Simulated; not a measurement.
**Hf3N2 (R3m)**

Level of theory: DFT r2SCAN, scalar-relativistic, plane waves, PAW.

Cutoff 500 eV; k points 12×12×12 on the computed 5-atom cell (Γ-centred); Gaussian smearing, width 0.10 eV; no spin polarisation.

The structure is relaxed at this level of theory with its symmetry kept. Whether it is the stable form of this composition wasn't checked.

```cif
data_structure
_symmetry_space_group_name_H-M 'R3m:H'
_symmetry_Int_Tables_number 160
_cell_length_a 3.1845
_cell_length_b 3.1845
_cell_length_c 23.7425
_cell_angle_alpha 90.000
_cell_angle_beta 90.000
_cell_angle_gamma 120.000
_cell_volume 208.52
loop_
_atom_site_label
_atom_site_type_symbol
_atom_site_symmetry_multiplicity
_atom_site_Wyckoff_symbol
_atom_site_fract_x
_atom_site_fract_y
_atom_site_fract_z
_atom_site_occupancy
Hf1 Hf 3 a 0.00000 0.00000 0.00082 1
Hf2 Hf 3 a 0.00000 0.00000 0.22313 1
Hf3 Hf 3 a 0.66667 0.33333 0.11059 1
N1 N 3 a 0.33333 0.66667 0.27929 1
N2 N 3 a 0.33333 0.66667 0.16395 1
```

```json
{
  "Space group": "R3m (No. 160)",
  "Volume per atom": "13.90 Å³",
  "Formation energy from the elements' standard states (uncorrected)": "-1.503 eV/atom",
  "Generalised Kohn–Sham band gap": "none (metal)",
  "Density of states at the Fermi level": "2.34 states/eV per cell",
  "Löwdin character within 0.5 eV of the Fermi level": "Hf 5d 79 %, N 2p 12 %"
}
```

Spin-orbit coupling is left out, which matters for the bands of heavy elements.

Time and hardware: 3 timed runs behind this (inputs of 2 to 5 atoms) took 40 s to 3.5 min of wall time each, on one thread of AMD EPYC 9R45 (Zen 5), where recorded. Of these: r2SCAN single point, 3.5 min. Launch command of the longest: `dft run input.yaml --threads 1 --pin off --max-ram 2560MiB --backend cpu --events-out ev --progress --plain --runs-dir out`. Some hosts were shared, and the program was a development build.
